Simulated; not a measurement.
Runs of the program on Fe. It takes space group Fmmm (No. 69, orthorhombic). The conventional cell has a = 2.997 Å, b = 3.883 Å, c = 3.930 Å, α = 90.00°, β = 90.00°, γ = 90.00°. Fe (site symmetry mmm) is surrounded by 12 Fe at 2.45 to 2.76 Å.

```csv
task,potentials or basis,spin,cutoff (eV),basis error allowed,gap on the mesh (eV),pressure (GPa),moment (μB)
single point,"all-electron LAPW, scalar-relativistic",off,316,0.001 eV/atom,none,-29.0,-
band structure,"all-electron LAPW, non-relativistic","collinear, ferromagnetic start",316,0.001 eV/atom,-,-6.7,(a)
band structure,all-electron PAW datasets made for the crystal,"collinear, ferromagnetic start",320,-,-,-10.5,2.17
single point,"all-electron LAPW, scalar-relativistic","collinear, ferromagnetic start",316,0.001 eV/atom,none,-10.5,2.17
```

Alike in all rows: level PBEsol; cell as given; k mesh 13 × 13 × 13; smearing fermi-dirac 0.05 eV.

**Question.** Fill in the values left out.

**Answer.** (a) 2.20.

Caveats: the pressure on the cell as given is tens of GPa (some runs); the program warned that the printed levels may be off, so bands, gaps and densities of states are rough (some runs).

A k mesh can miss the band edges.

A gap of «none» marks a metal or a gap under the smearing width.

Not every run made on this cell is shown here.

Wall-clock times: PBEsol single point (2 runs), 8.8 to 27 s each on 2 threads of Intel Xeon Platinum 8488C (Sapphire Rapids); PBEsol band structure (2 runs), 19 to 24 s each on 2 threads of Arm Neoverse V2. The times give a sense of scale, and aren't a controlled comparison. The hosts were shared with other jobs. The program was a development build.
